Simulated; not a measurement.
**Which way does ZrO2 + SiS2 ⇌ ZrS2 + SiO2 run?**

Plane-wave DFT with scalar-relativistic PAW potentials, cutoff 420 eV, Γ-centred meshes chosen by cell and gap, Gaussian smearing with energies taken to zero width. Every cell was relaxed (cell and atoms) in a run of its own, within the symmetry of its start. Functional: PBE+D3(BJ).

Total energies hold large constants for each element; a whole number of eV per atom of each element is taken off below, which cancels in a balanced reaction.

```tsv
compound	lowest structure computed	structures tried	V (Å³/atom)	gap on mesh (eV)	E (eV per formula unit, common shift removed)
ZrO2	P2_1/c	4	11.78	3.64	-10.7739
SiS2	P2_1/c	3	22.39	2.97	-2.6501
ZrS2	P-3m1	1	21.82	0.66	-5.6692
SiO2	P3_221	6	12.62	5.83	-8.4873
```

Task: Work out the reaction energy at 0 K.

Result: ΔE = E(ZrS2) + E(SiO2) − E(ZrO2) − E(SiS2) = -0.733 eV, or -71 kJ per mole of reaction (-122 meV/atom). The right side is lower: Zr takes S and Si takes O. Pauling's electronegativities (Zr 1.33, Si 1.9; O 3.44, S 2.58) would pair Zr with O, the most ionic bond; the result goes the other way, so matching of sizes, lattice energies or covalent bonding outweigh it. All four are computed as solids; where they are solids at ordinary conditions entropy changes little. A lower structure that wasn't tried would shift the value, and mixed crystals may lie lower than either side.

Cost: 4 timed runs behind this (PBE+D3(BJ) cell relaxation; inputs of 3 to 12 atoms) took 8 s to 4 min of wall time each, on 1 to 4 threads of various Arm Neoverse and Intel Xeon processors (where recorded). Launch command of the longest: `dft run input.yaml --threads 4 --pin off --max-ram 10240MiB --backend cpu --events-out ev --progress --plain --runs-dir out`. Some hosts were shared with other jobs. The program was a development build.
